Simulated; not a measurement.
# TaS2: stress in a strained cell

TaS2 is deformed so: zz strain of -1 %. What stress and forces result, by LAPW, PAW and all-electron datasets made for the crystal?

Program: an electronic-structure code. Level of theory: DFT PBEsol, scalar-relativistic. These are calculated values, not measurements.

## (1) The system as given

Symmetry: P6_3/mmc, No. 194, hexagonal system. Conventional cell: a = 3.314 Å, b = 3.314 Å, c = 12.097 Å, α = 90.00°, β = 90.00°, γ = 120.00°. Ta (site symmetry -6m2) is surrounded by 6 S at 2.47 Å. Around S (site symmetry 3m) lie 3 Ta at 2.47 Å.

As a file:

```cif
data_structure
_symmetry_space_group_name_H-M 'P 1'
_symmetry_Int_Tables_number 1
_cell_length_a 3.3140
_cell_length_b 3.3140
_cell_length_c 12.0970
_cell_angle_alpha 90.000
_cell_angle_beta 90.000
_cell_angle_gamma 120.000
_cell_volume 115.06
loop_
_atom_site_label
_atom_site_type_symbol
_atom_site_fract_x
_atom_site_fract_y
_atom_site_fract_z
_atom_site_occupancy
Ta1 Ta 0.00000 0.00000 0.25000 1
Ta2 Ta 0.00000 0.00000 0.75000 1
S1 S 0.33333 0.66667 0.12120 1
S2 S 0.66667 0.33333 0.62120 1
S3 S 0.33333 0.66667 0.37880 1
S4 S 0.66667 0.33333 0.87880 1
```

Atoms are numbered in the order of the input: Ta1, Ta2, S3, S4, S5, S6.

## (2) After the deformation

Space group P6_3/mmc before, P6_3/mmc after.

## (3) LAPW, all electrons

input.yaml

```yaml
crystal:
  lattice:
    - [3.3140007846, 0.0, 0.0]
    - [-1.6570003923, 2.8700088676, 0.0]
    - [0.0, 0.0, 11.97603]
  atoms:
    - { symbol: Ta, position: [0.0, 0.0, 0.25] }
    - { symbol: Ta, position: [0.0, 0.0, 0.75] }
    - { symbol: S, position: [0.3333333333, 0.6666666667, 0.1212] }
    - { symbol: S, position: [0.6666666667, 0.3333333333, 0.6212] }
    - { symbol: S, position: [0.3333333333, 0.6666666667, 0.3788] }
    - { symbol: S, position: [0.6666666667, 0.3333333333, 0.8788] }
kpoints:
  mp_grid: { grid: [7, 7, 2] }
  band_path:
    path:
      - [0.0, 0.0, 0.0]
      - [0.5, 0.0, 0.0]
      - [0.3333333333, 0.3333333333, 0.0]
      - [0.0, 0.0, 0.0]
      - [0.0, 0.0, 0.5]
      - [0.5, 0.0, 0.5]
      - [0.3333333333, 0.3333333333, 0.5]
      - [0.0, 0.0, 0.5]
      - [0.5, 0.0, 0.5]
    npoints: 5
scf:
  occupations: { method: fermi_dirac, width: 0.01 }
hamiltonian:
  xc: pbesol
  pseudopotentials: { kind: all_electron, lapw: { basis_error: 0.0005 } }
output:
  forces: true
  stress: true
  eigenvalues: true
```

Run with:

```bash
$ dft run input.yaml --threads 2 --pin off --max-ram 8192MiB --backend cpu --events-out ev --progress --plain --runs-dir out
```

The log of the run, shortened:

```text
LAPW: plane waves up to 8.828 Å⁻¹, error target 5.0e-4 eV per atom; small_component_spin mean_spin; S in spheres of 1.054 Å, 14 of its electrons in bands, Dirac shells []; Ta in spheres of 1.404 Å, 43 of its electrons in bands, Dirac shells []
[...]
Pseudopotentials: kind: all_electron
Pseudopotential: Ta, LAPW, valence charge 43, Koelling and Harmon's equation, gaussian nucleus
Pseudopotential: S, LAPW, valence charge 14, Koelling and Harmon's equation, gaussian nucleus
Functional definition: PBEsol
[...]
Crystal: 6 atoms, lattice volume = 113.907 Å³
Basis set: ecut = 296.90333718518133 eV, 1341 PW (Γ), exchange–correlation at level 2
Bands: 86, of which v1, the nominal top of the filled ones, is band 71 counted from 1 (70 counted from 0)
Symmetry: 24 space group operations
Space group: P63/mmc (ITA 194), of the structure as read, at distance tolerance 4.8e-5 Å
k-points: 16 of 98
[...]
SCF iter   1: F=—  HF=-892276.593582 eV  |F-HF|=—  |Δ(HF+E_count)|=         —  Δρ=4.16e-2  dr2=2.44e0  ethr=1.72e-3  ⟨swp⟩=2.0  Hψ=8848  notcnv=0
[...]
the basis was enlarged: its passes take 1.6 MiB over the memory plan, 2 of 2 planned eigensolver slots
[...]
SCF iter   9: F=-892275.518869 eV  HF=-892275.518869 eV  |F-HF|=3.31e-8  |Δ(HF+E_count)|=   3.31e-7  Δρ=6.38e-6  dr2=2.42e-8  ethr=4.67e-10  ⟨swp⟩=2.1  Hψ=3887  notcnv=0
[...]
NSCF: frozen V_eff on 41 k-points
SCF converged after 9 iterations
Free energy (F): -892275.518869 eV
[...]
E sigma→0 (E₀):  -892275.517875 eV
Entropy (-TS):   -0.001990 eV (-0.332 meV/atom)
Fermi energy:    12.299376 eV
[...]
--- Forces (eV/Å), atoms counted from 1 ---
  atom   1  Ta    -0.00000000    -0.00000000    -0.00000000
  atom   2  Ta    -0.00000000     0.00000000     0.00000000
  atom   3  S      0.00000000     0.00000000    -0.14044062
  atom   4  S     -0.00000000    -0.00000000    -0.14044062
  atom   5  S      0.00000000     0.00000000     0.14044062
  atom   6  S     -0.00000000    -0.00000000     0.14044062
[...]
--- Stress (GPa, compression-positive) ---
       -0.995456      -0.000000      -0.000000
       -0.000000      -0.995456       0.000000
       -0.000000       0.000000       1.731212
  P = ⅓ Tr σ = -0.0866 GPa (-0.866 kbar)
--- Band table (eV; the first three rows and the last of 16) ---
[...]
```

Wall time 25 s (2 threads of Intel Xeon 6975P-C (Granite Rapids), shared host); peak memory 0.69 GiB.

In short: pressure -0.09 GPa; no gap; largest force 0.140 eV/Å.

## (4) PAW with frozen cores

Changes to input.yaml since step 3:

```diff
@@ -14,14 +14,2 @@
   mp_grid: { grid: [7, 7, 2] }
-  band_path:
-    path:
-      - [0.0, 0.0, 0.0]
-      - [0.5, 0.0, 0.0]
-      - [0.3333333333, 0.3333333333, 0.0]
-      - [0.0, 0.0, 0.0]
-      - [0.0, 0.0, 0.5]
-      - [0.5, 0.0, 0.5]
-      - [0.3333333333, 0.3333333333, 0.5]
-      - [0.0, 0.0, 0.5]
-      - [0.5, 0.0, 0.5]
-    npoints: 5
 scf:
@@ -30,3 +18,3 @@
   xc: pbesol
-  pseudopotentials: { kind: all_electron, lapw: { basis_error: 0.0005 } }
+  pseudopotentials: { kind: paw }
 output:
@@ -35 +23,2 @@
   eigenvalues: true
+  efg: { contact_densities: true }
```

Run with:

```bash
$ dft run input.yaml --threads 2 --pin off --max-ram 8192MiB --backend cpu --events-out ev --progress --plain --runs-dir out
```

The log of the run:

```text
Ta: output.efg is read without spin–orbit coupling, which moves field gradients at and beside such atoms by some per cent and up to a factor of two; PAW files take it under magnetization.noncollinear and magnetization.spin_orbit
Engine: dft
Pseudopotentials: kind: paw
Pseudopotential: Ta, paw, valence charge 13, recommended cutoff 420 eV (normal)
Pseudopotential: S, paw, valence charge 6, recommended cutoff 420 eV (normal)
Functional definition: PBEsol
  exchange = pbesol_x
  correlation = pbesol_c
Crystal: 6 atoms, lattice volume = 113.907 Å³
Basis set: ecut = 420 eV, 2261 PW (Γ), exchange–correlation on 48×48×162 points (8 copies of the dense FFT grid, shifted against one another)
Bands: 31, of which v1, the nominal top of the filled ones, is band 25 counted from 1 (24 counted from 0)
Symmetry: 24 space group operations
Space group: P63/mmc (ITA 194), of the structure as read, at distance tolerance 4.8e-5 Å
k-points: 16 of 98
Non-local potential: Ta, projectors of the file, l = 0: 3, l = 1: 2, l = 2: 2, l = 3: 1
Non-local potential: S, projectors of the file, l = 0: 2, l = 1: 2, l = 2: 2
PAW form: soft (Blöchl's): semilocal exchange-correlation on the pseudo side does not see the compensation charge
PAW frozen core: Ta, regenerated for the run's functional, and the local potential with it (the file was generated under x = pbe(κ = 0.804, μ = 0.2195149727645171), c = pbe(β = 0.06672455060314922))
PAW frozen core: S, regenerated for the run's functional, and the local potential with it (the file was generated under x = pbe(κ = 0.804, μ = 0.2195149727645171), c = pbe(β = 0.06672455060314922))
PAW one-centre angular grid: Ta, 590 points (default); XC on 64 Gauss nodes
PAW one-centre angular grid: S, 110 points (default); XC on 64 Gauss nodes
Initial density: superposition of atomic densities (neutral atoms: chi_scale 0, normalization atom), corrected by the library's trained network
Initial wavefunctions: pseudopotential atomic-orbital guess
Functional: x = pbesol(κ = 0.804, μ = 0.12345679012345678), c = pbesol(β = 0.046)
SCF iter   1: F=—  HF=-23159.285735 eV  |F-HF|=—  |Δ(HF+E_count)|=         —  Δρ=6.72e-3  dr2=9.21e-2  ethr=1.77e-3  ⟨swp⟩=6.1  Hψ=2283  notcnv=0
preconditioner: auto → Resta (q_TF=auto, 2.378 Å⁻¹)  ε∞=7.1  [insulator: Δε(μ)=0.056 eV  Ē_g=8.214 eV  σ=0.010 eV  W_gap=0.72  n_scr=26 (ndim 8)  ℏωp=20.3 eV  f_vac=0.008  D(μ)=4.97/eV (n_scr^D=52)  ε∞_Penn≈7.1]
SCF iter   2: F=—  HF=-23159.276910 eV  |F-HF|=—  |Δ(HF+E_count)|=   8.83e-3  Δρ=3.24e-3  dr2=1.62e-2  ethr=1.84e-4  ⟨swp⟩=1.9  Hψ=646  notcnv=0  defer=16
SCF iter   3: F=—  HF=-23159.276613 eV  |F-HF|=—  |Δ(HF+E_count)|=   2.97e-4  Δρ=5.81e-4  dr2=3.89e-4  ethr=3.23e-5  ⟨swp⟩=2.1  Hψ=720  notcnv=0  defer=7
automatic band count: iteration 3 solves 30 bands in place of 31: the levels show a gap, and the empty bands left out lie too high to hold charge; the band table lists the bands solved (type scf.n_extra_bands for more)
SCF iter   4: F=—  HF=-23159.276687 eV  |F-HF|=—  |Δ(HF+E_count)|=   7.37e-5  Δρ=1.09e-4  dr2=1.51e-5  ethr=7.77e-7  ⟨swp⟩=2.0  Hψ=729  notcnv=0  defer=7
SCF iter   5: F=—  HF=-23159.276648 eV  |F-HF|=—  |Δ(HF+E_count)|=   3.85e-5  Δρ=3.34e-5  dr2=2.38e-6  ethr=3.02e-8  ⟨swp⟩=2.1  Hψ=669  notcnv=0  defer=7
SCF iter   6: F=—  HF=-23159.276651 eV  |F-HF|=—  |Δ(HF+E_count)|=   2.48e-6  Δρ=8.07e-6  dr2=1.01e-7  ethr=2.00e-10  ⟨swp⟩=5.1  Hψ=2121  notcnv=0
SCF iter   7: F=-23159.276651 eV  HF=-23159.276651 eV  |F-HF|=2.31e-9  |Δ(HF+E_count)|=   1.29e-7  Δρ=1.54e-6  dr2=2.98e-9  ethr=2.00e-10  ⟨swp⟩=4.2  Hψ=1640  notcnv=0
SCF 1 converged in 7 iterations: F = -23159.276651 eV  dr2 = 2.98e-9
SCF converged after 7 iterations
Free energy (F): -23159.276651 eV
Harris-Foulkes:  -23159.276651 eV  (|F-HF|=2.31e-9)
Internal energy: -23159.274664 eV  (E = F + TS)
E sigma→0 (E₀):  -23159.275658 eV
Entropy (-TS):   -0.001987 eV (-0.331 meV/atom)
Fermi energy:    9.748468 eV
--- Per-component energies (eV) ---
  E_band       = -371.795424
  E_kinetic    = 1161.930914
  E_local      = -2805.708335  (includes V_loc(G=0)·N_el)
  E_nonlocal   = 148.698707
  E_hartree    = 1066.728827
  E_xc         = -820.090623
  E_vxc        = -759.212369  (∫ρ·V_xc dr)
  E_paw        = -18882.054964  (= ΣΔE_a)
  E_vpaw       = -250.961518  (= ΣTr[D̂ρ^β])
  E_aug_tail   = 0.000297  (compensation charges beyond the density's cutoff)
  E_ewald      = -3029.454577
  E_core_change = 0.675090  (= ΣΔE_core)
  E_smearing   = -0.001987  (= −TS)
  E_closure    = -0.000000  (closes the sum)
  Σ components = -23159.276651   (vs F -23159.276651, Δ=0.00e0)
--- Forces (eV/Å), atoms counted from 1 ---
  atom   1  Ta     0.00000000    -0.00000000    -0.00000000
  atom   2  Ta     0.00000000     0.00000000     0.00000000
  atom   3  S      0.00000000    -0.00000000    -0.14130212
  atom   4  S      0.00000000     0.00000000    -0.14130212
  atom   5  S      0.00000000    -0.00000000     0.14130212
  atom   6  S     -0.00000000     0.00000000     0.14130212
  max |Σ_I F_I| component: 2.78e-17 eV/Å
--- Stress (GPa, compression-positive) ---
       -1.014100       0.000000      -0.000000
       -0.000000      -1.014100       0.000000
       -0.000000       0.000000       1.725327
  P = ⅓ Tr σ = -0.1010 GPa (-1.010 kbar)
--- PAW observables at the nuclei: V_zz in 10²¹ V/m², potentials from the cell's mean, atoms counted from 1 ---
  atom   1  Ta V_zz =   -17.243644   η = 0.0000   by run symmetry: allowed
            electrostatic potential = -14488.449168 V   contact ρ = 8144149.470214 e/Å³
  atom   2  Ta V_zz =   -17.243644   η = 0.0000   by run symmetry: allowed
            electrostatic potential = -14488.449168 V   contact ρ = 8144149.470214 e/Å³
  atom   3  S  V_zz =    -3.806393   η = 0.0000   by run symmetry: allowed
            electrostatic potential = -1637.598065 V   contact ρ = 19702.300886 e/Å³
  atom   4  S  V_zz =    -3.806393   η = 0.0000   by run symmetry: allowed
            electrostatic potential = -1637.598065 V   contact ρ = 19702.300886 e/Å³
  atom   5  S  V_zz =    -3.806393   η = 0.0000   by run symmetry: allowed
            electrostatic potential = -1637.598065 V   contact ρ = 19702.300886 e/Å³
  atom   6  S  V_zz =    -3.806393   η = 0.0000   by run symmetry: allowed
            electrostatic potential = -1637.598065 V   contact ρ = 19702.300886 e/Å³
--- Band table (eV; the first three rows and the last of 16) ---
  k-point 0: bands = ["-58.0343", "-58.0343", "-24.5847", "-24.5846", "-24.4486", "-24.4486", "-24.4486", "-24.4486", "-4.5211", "-4.2302", "-2.9961", "-2.4511", "3.4502", "4.7411", "7.1859", "7.2370", "7.2370", "7.2796", "7.2796", "8.4223", "8.4223", "8.4596", "8.4596", "9.7096", "10.4410", "11.5562", "12.9625", "12.9625", "13.1696", "13.1696"]
  k-point 1: bands = ["-58.0343", "-58.0343", "-24.5847", "-24.5847", "-24.4486", "-24.4486", "-24.4486", "-24.4486", "-4.3957", "-4.3957", "-2.7094", "-2.7094", "3.9901", "3.9901", "7.2579", "7.2579", "7.2579", "7.2579", "8.3101", "8.3101", "8.4416", "8.4416", "8.4416", "8.4416", "11.2478", "11.2478", "13.0218", "13.0218", "13.0218", "13.0218"]
  k-point 2: bands = ["-58.0315", "-58.0315", "-24.5727", "-24.5726", "-24.5116", "-24.5116", "-24.4630", "-24.4629", "-4.2299", "-3.9431", "-2.8889", "-2.3915", "3.7971", "5.0673", "6.4396", "6.5253", "6.7174", "7.4804", "7.5489", "7.7021", "7.9673", "8.0651", "8.3696", "9.6182", "10.2657", "10.7790", "12.6875", "12.9316", "13.0173", "13.1989"]
  k-point 15: bands = ["-58.0179", "-58.0179", "-24.7145", "-24.7145", "-24.6218", "-24.6218", "-24.5150", "-24.5150", "-2.4186", "-2.4186", "-2.1293", "-2.1293", "4.7026", "4.7026", "4.7728", "4.7728", "5.9903", "5.9903", "6.3965", "6.3965", "6.9432", "6.9432", "8.1435", "8.1435", "10.2160", "10.2160", "12.5392", "12.5392", "13.8214", "13.8214"]
```

It took 2.1 s on 2 threads of Intel Xeon 6975P-C (Granite Rapids), shared host; peak memory 0.5 GiB.

Read from it: pressure -0.10 GPa; no gap; largest force 0.141 eV/Å; Vzz Ta1 -17.24 (η = 0.00), S3 -3.81 (η = 0.00) (10²¹ V/m²).

[end of part 1 of 2]
